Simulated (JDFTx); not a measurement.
# ZrC (Fm-3m) in JDFTx: further runs

One crystal, ZrC, is run at these levels: PBE0 (exact-exchange share 0.1), PBE0 (exact-exchange share 0.2), PBE0 (exact-exchange share 0.25), PBE0 (exact-exchange share 0.3), PBE0 (exact-exchange share 0.4); tasks: single point.

All numbers are computed with JDFTx 1.7.0 (patched build); they aren't measurements. Logs are shortened: lines on timing, memory, paths and dates and some standing lists are left out, and cuts for length are marked. The log counts tension as positive stress, the text compression.

## (1) Starting point

The structure is cubic, space group Fm-3m (No. 225). Conventional cell: a = 4.730 Å, b = 4.730 Å, c = 4.730 Å, α = 90.00°, β = 90.00°, γ = 90.00°. Zr (site symmetry m-3m) is surrounded by 6 C at 2.37 Å. Around C (site symmetry m-3m) lie 6 Zr at 2.37 Å.

## (2) Single point, PBE0 (exact-exchange share 0.1)

File ZrC.in:

```
lattice \
    0.0000000000     4.4692022847     4.4692022847 \
    4.4692022847     0.0000000000     4.4692022847 \
    4.4692022847     4.4692022847     0.0000000000
coords-type Cartesian
ion Zr     4.4692022847     4.4692022847     4.4692022847 1
ion C      0.0000000000     0.0000000000     0.0000000000 1

ion-species pseudo/Zr.upf
ion-species pseudo/C.upf
elec-cutoff 41 328
elec-ex-corr hyb-PBE0
exchange-parameters 0.1
kpoint-folding 2 2 2
elec-smearing Fermi 0.0018374661
elec-n-bands 14
electronic-SCF nIterations 100 energyDiffThreshold 1e-07
electronic-minimize nIterations 30 energyDiffThreshold 1e-7
converge-empty-states yes
forces-output-coords Cartesian

dump-name run.$VAR
dump End Ecomponents EigStats BandEigs Kpoints Forces Stress
```

Potentials or basis: PseudoDojo-SR-PBE-0.5-standard with smoothed tails.

Started as:

```sh
> jdftx -c 1 -i ZrC.in -o ZrC.out
```

The program printed:

```text
*************** JDFTx 1.7.0 (patched build) ***************

[... 9 lines left out ...]
---------- Initializing the Grid ----------
R =
[            0       4.4692       4.4692  ]
[       4.4692            0       4.4692  ]
[       4.4692       4.4692            0  ]
unit cell volume = 178.534
G =
[  -0.702943   0.702943   0.702943  ]
[   0.702943  -0.702943   0.702943  ]
[   0.702943   0.702943  -0.702943  ]
Minimum fftbox size, Smin = [  52  52  52  ]
Chosen fftbox size, S = [  54  54  54  ]

---------- Initializing tighter grid for wavefunction operations ----------
R =
[            0       4.4692       4.4692  ]
[       4.4692            0       4.4692  ]
[       4.4692       4.4692            0  ]
unit cell volume = 178.534
G =
[  -0.702943   0.702943   0.702943  ]
[   0.702943  -0.702943   0.702943  ]
[   0.702943   0.702943  -0.702943  ]
Minimum fftbox size, Smin = [  40  40  40  ]
Chosen fftbox size, S = [  40  40  40  ]

---------- Exchange Correlation functional ----------
Initalized PBE GGA exchange.
Initalized PBE GGA correlation.
Will include 0.1 x exact exchange.

---------- Setting up pseudopotentials ----------
Width of ionic core gaussian charges (only for fluid interactions / plotting) set to 0

Reading pseudopotential file 'pseudo/Zr.upf':
  'Zr' pseudopotential, 'PBE' functional
  Generated using ONCVPSP code by D. R. Hamann
  12 valence electrons, 4 orbitals, 6 projectors, 1001 radial grid points, with lMax = 2
    4S    l: 0   occupation:  2.0   eigenvalue: -2.003021
    4P    l: 1   occupation:  6.0   eigenvalue: -1.192945
    4D    l: 2   occupation:  2.0   eigenvalue: -0.132262
    5S    l: 0   occupation:  2.0   eigenvalue: -0.163149
  Core radius for overlap checks: 1.48 bohrs.

Reading pseudopotential file 'pseudo/C.upf':
  'C' pseudopotential, 'PBE' functional
  Generated using ONCVPSP code by D. R. Hamann
  4 valence electrons, 2 orbitals, 4 projectors, 1001 radial grid points, with lMax = 1
    2S    l: 0   occupation:  2.0   eigenvalue: -0.505335
    2P    l: 1   occupation:  2.0   eigenvalue: -0.194238
  Core radius for overlap checks: 1.21 bohrs.

Initialized 2 species with 2 total atoms.

Folded 1 k-points by 2x2x2 to 8 k-points.

---------- Setting up k-points, bands, fillings ----------
Reduced to 3 k-points under symmetry.
Computing the number of bands and number of electrons
Calculating initial fillings.
nElectrons:  16.000000   nBands: 14   nStates: 3

----- Setting up reduced wavefunction bases (one per k-point) -----
average nbasis = 2241.625 , ideal nbasis = 2238.669

----- Initializing Supercell corresponding to k-point mesh -----
Lattice vector linear combinations in supercell:
[   2   0   0  ]
[   0   2   0  ]
[   0   0   2  ]
Supercell lattice vectors:
[  0  8.9384  8.9384  ]
[  8.9384  0  8.9384  ]
[  8.9384  8.9384  0  ]

-------- Setting up exchange kernel --------
Creating Wigner-Seitz truncated kernel on k-point supercell with sample count [  84 84 84 ]
Constructing Wigner-Seitz cell: 12 faces (12 quadrilaterals, 0 hexagons)
Gaussian width for range separation: 0.665977 bohrs.
FFT grid for long-range part: [ 84 84 84 ].
Planning fourier transform ... Done.
Computing truncated long-range part in real space ... Done.
Adding short-range part in reciprocal space ... Done.
Splitting supercell kernel to unit-cell with k-points ... Done.

---------- Setting up exact exchange ----------
Optimizing transforms to minimize k-point pairs ... done (1360 steps).
Reduced 64 k-pairs to 38 under symmetries.
Transforms per reduced k-pair: 1 min, 8 max, 4.2 mean.
Per-iteration cost relative to semi-local calculation ~ 60

---------- Setting up ewald sum ----------
Optimum gaussian width for ewald sums = 2.029834 bohr.
Real space sum over 1331 unit cells with max indices [  5  5  5  ]
Reciprocal space sum over 2197 terms with max indices [  6  6  6  ]

---------- Allocating electronic variables ----------
Initializing wave functions:  linear combination of atomic orbitals
Initializing semi-local functional for LCAO:
Initalized PBE GGA exchange.
Initalized PBE GGA correlation.
Zr pseudo-atom occupations:   s ( 2 2 )  p ( 6 )  d ( 2 )
C pseudo-atom occupations:   s ( 2 )  p ( 2 )
	FillingsUpdate:  mu: +0.630295196  nElectrons: 16.000000
LCAOMinimize: Iter:   0  F: -53.2523547378519169  |grad|_K:  3.173e-02  alpha:  1.000e+00
	FillingsUpdate:  mu: +0.647966490  nElectrons: 16.000000
LCAOMinimize: Iter:   1  F: -53.3596512800737770  |grad|_K:  1.166e-02  alpha:  2.749e-01  linmin: -3.759e-01  cgtest:  1.093e+00
LCAOMinimize: Encountered beta<0, resetting CG.
[... 22 lines of inner loops ...]
	FillingsUpdate:  mu: +0.584787103  nElectrons: 16.000000
LCAOMinimize: Iter:   9  F: -53.3874121638840435  |grad|_K:  4.101e-07  alpha:  7.829e-01  linmin: -3.116e-04  cgtest:  9.558e-02
LCAOMinimize: Encountered beta<0, resetting CG.
LCAOMinimize: Converged (|Delta F|<1.000000e-06 for 2 iters).

-------- Electronic minimization -----------
Will mix electronic density at each iteration.
Constructing ACE exchange operator ... done.

	FillingsUpdate:  mu: +0.584787103  nElectrons: 16.000000
	FillingsUpdate:  mu: +0.570957671  nElectrons: 16.000000
SCF: Cycle:  0   F: -53.023392188346421   dF: -7.500e-02   |Residual|: 7.454e-02   |deigs|: 4.726e-02
	FillingsUpdate:  mu: +0.565536219  nElectrons: 16.000000
SCF: Cycle:  1   F: -53.024282027508931   dF: -8.898e-04   |Residual|: 3.610e-02   |deigs|: 2.603e-02
	FillingsUpdate:  mu: +0.561418376  nElectrons: 16.000000
SCF: Cycle:  2   F: -53.023911843812996   dF: +3.702e-04   |Residual|: 6.112e-03   |deigs|: 7.354e-03
	FillingsUpdate:  mu: +0.562029010  nElectrons: 16.000000
SCF: Cycle:  3   F: -53.024044193936639   dF: -1.324e-04   |Residual|: 2.891e-03   |deigs|: 7.372e-04
	FillingsUpdate:  mu: +0.561655216  nElectrons: 16.000000
SCF: Cycle:  4   F: -53.023981956255369   dF: +6.224e-05   |Residual|: 1.373e-03   |deigs|: 3.935e-04
	FillingsUpdate:  mu: +0.561823458  nElectrons: 16.000000
SCF: Cycle:  5   F: -53.024011173696728   dF: -2.922e-05   |Residual|: 2.322e-04   |deigs|: 2.237e-04
	FillingsUpdate:  mu: +0.561835781  nElectrons: 16.000000
SCF: Cycle:  6   F: -53.024013815458943   dF: -2.642e-06   |Residual|: 8.447e-05   |deigs|: 1.246e-05
	FillingsUpdate:  mu: +0.561840187  nElectrons: 16.000000
SCF: Cycle:  7   F: -53.024015756600498   dF: -1.941e-06   |Residual|: 3.668e-05   |deigs|: 5.875e-06
	FillingsUpdate:  mu: +0.561837823  nElectrons: 16.000000
SCF: Cycle:  8   F: -53.024015652789927   dF: +1.038e-07   |Residual|: 2.172e-05   |deigs|: 2.772e-06
	FillingsUpdate:  mu: +0.561835130  nElectrons: 16.000000
[... 101 lines left out ...]
	FillingsUpdate:  mu: +0.561526859  nElectrons: 16.000000
VxxLoop: Iter:  2   F: -53.029015407703483   dF: +4.560e-05
Constructing ACE exchange operator ... done.

	FillingsUpdate:  mu: +0.561427003  nElectrons: 16.000000
SCF: Cycle:  0   F: -53.028995330933341   dF: +2.008e-05   |Residual|: 3.559e-04   |deigs|: 4.023e-06
	FillingsUpdate:  mu: +0.561546345  nElectrons: 16.000000
SCF: Cycle:  1   F: -53.029007318222817   dF: -1.199e-05   |Residual|: 4.239e-04   |deigs|: 1.110e-04
	FillingsUpdate:  mu: +0.561536719  nElectrons: 16.000000
[... 9 further cycles ...]
SCF: Cycle: 11   F: -53.029000357965451   dF: -1.239e-08   |Residual|: 1.012e-06   |deigs|: 4.931e-07
	FillingsUpdate:  mu: +0.561473442  nElectrons: 16.000000
SCF: Cycle: 12   F: -53.029000393246712   dF: -3.528e-08   |Residual|: 1.191e-06   |deigs|: 1.467e-07
SCF: Converged (|Delta E|<1.000000e-07 for 2 iters).

	FillingsUpdate:  mu: +0.561473442  nElectrons: 16.000000
VxxLoop: Iter:  3   F: -53.029000393246712   dF: +1.501e-05
Constructing ACE exchange operator ... done.

	FillingsUpdate:  mu: +0.561471672  nElectrons: 16.000000
SCF: Cycle:  0   F: -53.029005421419271   dF: -5.028e-06   |Residual|: 8.738e-06   |deigs|: 2.006e-06
	FillingsUpdate:  mu: +0.561471876  nElectrons: 16.000000
SCF: Cycle:  1   F: -53.029005359474617   dF: +6.194e-08   |Residual|: 9.536e-06   |deigs|: 1.784e-07
	FillingsUpdate:  mu: +0.561471886  nElectrons: 16.000000
[... 5 further cycles ...]
SCF: Cycle:  7   F: -53.029005148017909   dF: -5.027e-08   |Residual|: 1.398e-05   |deigs|: 8.871e-07
	FillingsUpdate:  mu: +0.561472574  nElectrons: 16.000000
SCF: Cycle:  8   F: -53.029005175622444   dF: -2.760e-08   |Residual|: 1.128e-05   |deigs|: 6.402e-07
SCF: Converged (|Delta E|<1.000000e-07 for 2 iters).

	FillingsUpdate:  mu: +0.561472574  nElectrons: 16.000000
VxxLoop: Iter:  4   F: -53.029005175622444   dF: -4.782e-06
Constructing ACE exchange operator ... done.

	FillingsUpdate:  mu: +0.561475849  nElectrons: 16.000000
SCF: Cycle:  0   F: -53.029005839078806   dF: -6.635e-07   |Residual|: 8.254e-06   |deigs|: 1.848e-07
	FillingsUpdate:  mu: +0.561473575  nElectrons: 16.000000
SCF: Cycle:  1   F: -53.029005707641566   dF: +1.314e-07   |Residual|: 5.536e-06   |deigs|: 2.812e-06
	FillingsUpdate:  mu: +0.561473830  nElectrons: 16.000000
[... 9 further cycles ...]
SCF: Cycle: 11   F: -53.029005781352154   dF: -3.228e-10   |Residual|: 6.439e-07   |deigs|: 7.317e-09
	FillingsUpdate:  mu: +0.561473935  nElectrons: 16.000000
SCF: Cycle: 12   F: -53.029005782299329   dF: -9.472e-10   |Residual|: 6.497e-07   |deigs|: 1.954e-08
SCF: Converged (|Delta E|<1.000000e-07 for 2 iters).

	FillingsUpdate:  mu: +0.561473935  nElectrons: 16.000000
VxxLoop: Iter:  5   F: -53.029005782299329   dF: -6.067e-07
Constructing ACE exchange operator ... done.

	FillingsUpdate:  mu: +0.561474166  nElectrons: 16.000000
SCF: Cycle:  0   F: -53.029005672214396   dF: +1.101e-07   |Residual|: 5.427e-07   |deigs|: 7.868e-08
	FillingsUpdate:  mu: +0.561474014  nElectrons: 16.000000
SCF: Cycle:  1   F: -53.029005667563766   dF: +4.651e-09   |Residual|: 6.040e-07   |deigs|: 1.619e-07
	FillingsUpdate:  mu: +0.561474113  nElectrons: 16.000000
SCF: Cycle:  2   F: -53.029005672563130   dF: -4.999e-09   |Residual|: 4.029e-07   |deigs|: 1.244e-07
	FillingsUpdate:  mu: +0.561474115  nElectrons: 16.000000
SCF: Cycle:  3   F: -53.029005673819952   dF: -1.257e-09   |Residual|: 3.552e-07   |deigs|: 4.454e-08
SCF: Converged (|Delta E|<1.000000e-07 for 2 iters).
[... 5 lines left out ...]
	FillingsUpdate:  mu: +0.561474024  nElectrons: 16.000000
SCF: Cycle:  0   F: -53.029005651952076   dF: +2.187e-08   |Residual|: 2.914e-07   |deigs|: 8.316e-09
	FillingsUpdate:  mu: +0.561474043  nElectrons: 16.000000
SCF: Cycle:  1   F: -53.029005654494256   dF: -2.542e-09   |Residual|: 1.206e-07   |deigs|: 5.081e-08
	FillingsUpdate:  mu: +0.561474047  nElectrons: 16.000000
SCF: Cycle:  2   F: -53.029005654999800   dF: -5.055e-10   |Residual|: 9.407e-08   |deigs|: 9.784e-09
SCF: Converged (|Delta E|<1.000000e-07 for 2 iters).

	FillingsUpdate:  mu: +0.561474047  nElectrons: 16.000000
VxxLoop: Iter:  7   F: -53.029005654999800   dF: +1.882e-08
Setting wave functions to eigenvectors of Hamiltonian
Converging empty states (this may take a while): |deigs|: 2.125e-09
Computing exact exchange ... done.

# Stress tensor in Cartesian coordinates [Eh/a0^3]:
[  -0.00011416            0            0  ]
[            0  -0.00011416            0  ]
[            0            0  -0.00011416  ]

# Ionic positions in cartesian coordinates:
ion Zr   4.469202284700000   4.469202284700000   4.469202284700000 1
ion C   0.000000000000000   0.000000000000000   0.000000000000000 1

# Forces in Cartesian coordinates:
force Zr   0.000000000000000  -0.000000000000000  -0.000000000000000 1
force C   0.000000000000000   0.000000000000000  -0.000000000000000 1

# Energy components:
   Eewald =      -46.8871308238308586
       EH =        6.2725058879989142
     Eloc =      -27.3384039557780980
      Enl =        5.1221936572131801
      Exc =      -11.0228377272437132
 Exc_core =        3.2083856590817836
      EXX =       -0.6932948853148775
       KE =       18.3095765840760656
-------------------------------------
     Etot =      -53.0290056037976143
       TS =        0.0000000512021872
-------------------------------------
        F =      -53.0290056549997999

IonicMinimize: Iter:   0  F: -53.029005654999800  |grad|_K:  8.100e-42
IonicMinimize: Converged (|grad|_K<1.000000e-04).

#--- Lowdin population analysis ---
# oxidation-state Zr +1.176
# oxidation-state C -1.083

Dumping 'run.eigStats' ...
	eMin: -1.296732 at state 0 ( [ +0.000000 +0.000000 +0.000000 ] spin 0 )
	HOMO: +0.535184 at state 2 ( [ +0.000000 +0.500000 +0.500000 ] spin 0 )
	mu  : +0.561474
	LUMO: +0.586861 at state 0 ( [ +0.000000 +0.000000 +0.000000 ] spin 0 )
	eMax: +0.932319 at state 2 ( [ +0.000000 +0.500000 +0.500000 ] spin 0 )
	HOMO-LUMO gap: +0.051677
	Optical gap  : +0.173762 at state 2 ( [ +0.000000 +0.500000 +0.500000 ] spin 0 )
Done!
```

Wall time 3.9 min (1 thread of Intel Xeon Platinum 8375C at 2.90GHz (Ice Lake), shared host); peak memory 0.13 GiB.

These settings aren't checked as converged: the numbers below hold their error.

Results:

* Free energy: -1442.9928 eV
* Pressure: 3.4 GPa
* Loewdin charges: Zr +1.18; C -1.08 e

Caveat: the k mesh is coarse (spacing up to 1.15 Å⁻¹), so the values aren't converged, least of all with exact exchange; the hybrid runs on potentials with a model core; the potentials were made for another functional, which shifts forces and pressure.

(Continued in part 2 of 2.)
